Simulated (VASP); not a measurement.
# MnBr2 under changes of volume

One of the cells (26.597 Å³/atom); the others are scaled copies at fixed shape and fractional positions:

```
Br Mn
1.0
     3.84530    0.00000    0.00000
    -1.92265    3.33013    0.00000
     0.00000    0.00000    6.23099
Br Mn
2 1
Direct
  0.66667 0.33333 0.75000
  0.33333 0.66667 0.25000
  0.00000 0.00000 0.00000
```

* Program: VASP 6.6.1
* Functional: PBE
* Potentials or basis: VASP PAW PBE potentials, release 64 (Br, Mn_pv)
* Cutoff: 520 eV
* k mesh: 8 × 8 × 5
* Occupations: fermi-dirac, width 0.05 eV
* Spin: collinear spin, ferromagnetic start
* Starting moments: [0.0, 0.0, 4.0] μB

```csv
volume (Å³/atom),energy over the lowest point (meV/atom),pressure (GPa),gap on the mesh (eV),largest force (eV/Å)
24.511,?,?,?,?
25.032,16.91,3.3,1.28,0.014
25.554,8.01,2.2,1.36,0.107
26.597,0.00,0.3,1.50,0.321
27.118,0.22,-0.5,1.56,0.417
27.640,2.89,-1.2,1.62,0.505
```

What does the run at 24.511 Å³/atom give?

Energy over the lowest point 29.57 meV/atom; pressure 4.5 GPa; gap on the mesh 1.19 eV; largest force 0.145 eV/Å.

Worked out: A Birch-Murnaghan fit of order 3 (a polynomial in V^(-2/3)) to the other rows has its minimum at 26.81 Å³/atom with B0 = V·E''(V) = 41 GPa and B' = 4.5 at fixed shape and positions, which overstates the stiffness. It gives 29.54 meV/atom at 24.511 Å³/atom, against the run's 29.57, and -dE/dV = 4.5 GPa, against 4.5. A straight line through the other rows of the gap, of slope 3.43 eV per unit of ln V, extrapolates to 1.21 eV, against the run's 1.19.

Energies are extrapolated to zero smearing.

Caveats: an odd mesh through Γ misses points on the zone boundary, where band edges often lie; the cell's inner coordinates are idealised or old, which leaves forces on the atoms; this functional lacks dispersion, which binds the layers, so the pressure and a relaxed spacing across them are unreliable. Spin-orbit coupling on Br is left out.

Time and hardware: 6 timed runs behind this (PBE equation of state; inputs of 3 atoms) took 1.8 to 2.6 min of wall time each (median 2.2 min), on one MPI rank of Intel Xeon Platinum 8488C (Sapphire Rapids). Launch command: `mpirun -np 1 vasp_std > vasp.out`. The hosts were shared with other jobs, which can slow a run.
